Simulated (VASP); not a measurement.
## Au: single point with PBE

Au:

```xyz
1
Lattice="-2.4360 1.7400 1.7400 1.7400 -2.4360 1.7400 1.7400 1.7400 -2.4360" Properties=species:S:1:pos:R:3 pbc="T T T"
Au    0.0000    0.0000    0.0000
```

This isn't the form of Au at room conditions, which is fcc.

```json
{"Program": "VASP 6.6.1", "Task": "single point", "Functional": "PBE", "Potentials or basis": "VASP PAW PBE potentials, release 64 (Au)", "Cutoff": "520 eV", "k mesh": "22 × 22 × 22", "Occupations": "gaussian, width 0.15 eV", "Spin": "no spin polarisation"}
```

The pressure is 216.6 GPa. The band gap on the k mesh is none (metal or under the smearing width).

Stress tensor (GPa, compression positive):
```
216.57 207.12 207.12
207.12 216.57 207.12
207.12 207.12 216.57
```

Levels at points of the mesh, in eV from the Fermi level:
```csv
k point,band 4,band 5,band 6,band 7,band 8,band 9
"(0.00, 0.00, 0.00)",-7.83,0.78,0.78,8.54,8.54,9.60
"(0.50, 0.00, 0.00)",-3.85,-1.99,5.00,12.44,13.49,14.46
"(0.50, 0.50, 0.00)",-4.15,-3.04,0.79,0.82,4.59,11.51
"(0.50, 0.50, 0.50)",-3.86,-0.90,9.44,9.44,9.49,14.57
```

Wall time 5.3 min on 1 thread of Intel(R) Xeon(R) Platinum 8259CL CPU @ 2.50GHz (Skylake/Cascade Lake) (shared host), peak memory 0.35 GiB.

Caveat: the pressure on the cell as given is tens of GPa. Spin-orbit coupling is left out, which matters for the levels of Au.
